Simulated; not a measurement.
## HgF: levels along high-symmetry lines

```
Hg F
1.0
    -1.83000    1.83000    5.45000
     1.83000   -1.83000    5.45000
     1.83000    1.83000   -5.45000
Hg F
2 2
Direct
  0.11100 0.11100 0.00000
  0.88900 0.88900 0.00000
  0.32300 0.32300 0.00000
  0.67700 0.67700 0.00000
```

Atoms are numbered in the order listed.

The cell comes from COD entry 9008977, which wasn't checked; take it as a given geometry.

Spin–orbit coupling is left out, though it moves levels of the heavy atoms by tenths of an eV or more.

Method: DFT, PBE, all-electron LAPW, scalar-relativistic.

Sampling and basis: a Γ-centred 10×10×10 k mesh, Fermi–Dirac smearing of 0.02 eV, basis error target 1 meV/atom, no spin polarisation.

Points in fractions of the reciprocal vectors of this cell: Γ (0, 0, 0), X (0, 0, 0.5), P (0.25, 0.25, 0.25), N (0, 0.5, 0), M (0.5, 0.5, -0.5), S (0.278, 0.722, -0.278), S0 (-0.278, 0.278, 0.278). The path joins them by straight lines in the order Γ–X–P–N–Γ–M–S–S0–Γ; legs that retrace an earlier one aren't tabulated. Energies are in eV from the top of the valence band.

Is there a gap, and where are the band edges?

1.36 eV, indirect from the line P (0.25, 0.25, 0.25)–N (0, 0.5, 0) to M (0.5, 0.5, -0.5).

List the levels between -14 and 8 eV at the symmetry points.


Γ: -6.74, -5.19 (×2), -4.86, -4.58, -4.29, -4.28 (×2), -4.00, -3.66, -3.63, -3.30, -2.29, -1.99 (×2), -1.98 (×2), 3.50, 6.05
X: -6.58, -5.81, -5.39, -4.83, -4.65, -4.54, -4.09, -3.87, -3.73, -3.72, -3.16, -2.31, -2.26, -2.22, -2.14, -1.89, -0.15, 4.22, 5.42, 5.62
P: -6.57, -5.66 (×2), -4.86, -4.32 (×2), -4.30, -4.09, -3.87, -3.79, -2.65 (×2), -2.20, -2.16 (×2), -1.93, -0.14, 4.17, 5.52 (×2)
N: -6.59, -5.65, -5.29, -5.15, -4.90, -4.71, -4.57, -4.07, -4.02, -3.73, -3.35, -3.32, -2.09, -1.49, -1.47, -1.36, -0.02, 3.46, 4.72, 6.61
M: -6.54, -5.46 (×2), -4.93, -4.85, -4.50, -4.25, -4.22, -4.04, -3.62 (×2), -2.45 (×2), -2.04, -1.95 (×2), -0.86, 1.36
S: -6.59, -5.69, -5.33, -4.98, -4.78, -4.77, -4.63, -4.25, -3.88, -3.69, -3.57, -3.17, -2.19, -1.59, -1.44, -1.09, -0.17, 3.72, 4.04, 7.62
S0: -6.59, -5.69, -5.33, -4.98, -4.78, -4.77, -4.63, -4.25, -3.88, -3.69, -3.57, -3.17, -2.19, -1.59, -1.44, -1.09, -0.17, 3.72, 4.04, 7.62

Kohn–Sham gaps of semilocal functionals usually fall short of measured ones.

The run behind this (4 atoms in its input) took 4.8 min of wall time on one thread of Arm Neoverse V2, with a peak memory of 1.3 GiB. Launch command: `dft run input.yaml --threads 1 --pin off --max-ram 4096MiB --backend cpu --events-out ev --progress --plain --runs-dir out`. The host was shared with other jobs. The program was a development build.
